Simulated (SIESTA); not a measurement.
ScAs:

```xyz
2
Lattice="0.0000 2.7320 2.7320 2.7320 0.0000 2.7320 2.7320 2.7320 0.0000" Properties=species:S:1:pos:R:3 pbc="T T T"
As    2.7320    2.7320    2.7320
Sc    0.0000    0.0000    0.0000
```

* Program: SIESTA 5.4.2
* Task: single point
* Functional: PBE
* Potentials or basis: PseudoDojo 0.4 standard (PBE files)
* Basis: DZP (energy shift 0.002 Ry; radii capped at 9.5 bohr)
* Grid cutoff: 800 Ry
* Energy shift: 0.002 Ry
* k mesh: 8 × 8 × 8
* Occupations: fermi-dirac, width 0.05 eV
* Spin: no spin polarisation

On this cell: pressure 1.7 GPa; largest force zero by symmetry; band gap on the k mesh none (metal or under the smearing width).

The same run follows on a disturbed copy (atoms moved at random, drawn with an rms of 0.05 Å):

```
As Sc
1.0
     0.00000    2.73200    2.73200
     2.73200    0.00000    2.73200
     2.73200    2.73200    0.00000
As Sc
1 1
Direct
  0.48742 0.50239 0.50138
  0.01640 0.99181 0.99242
```

Q: What does the disturbed cell give?

A: The energy (extrapolated to zero smearing) moves by +12.6 meV/atom; pressure 2.1 GPa; largest force 0.546 eV/Å; band gap on the k mesh none (metal or under the smearing width).

Forces on the atoms (eV/Å):
```
As  -0.318  0.326  0.299
Sc   0.319 -0.327 -0.300
```

Stress tensor (GPa, compression positive):
```
 2.09  0.17  0.16
 0.17  2.08 -0.14
 0.16 -0.14  2.03
```

Caveats: semicore shells carry a single zeta, which can move pressures by several GPa and volumes by a few percent; the basis of atomic orbitals isn't converged, which shifts pressures, moduli and gaps.

Cost: of two timed runs behind this (PBE single point; inputs of 2 atoms), the shorter needed 68 s of wall time and the longer 72 s, on one thread of Arm Neoverse V1. Launch command: `siesta ScAs.fdf > ScAs.out 2>&1`. The hosts were shared with other jobs, which can slow a run.
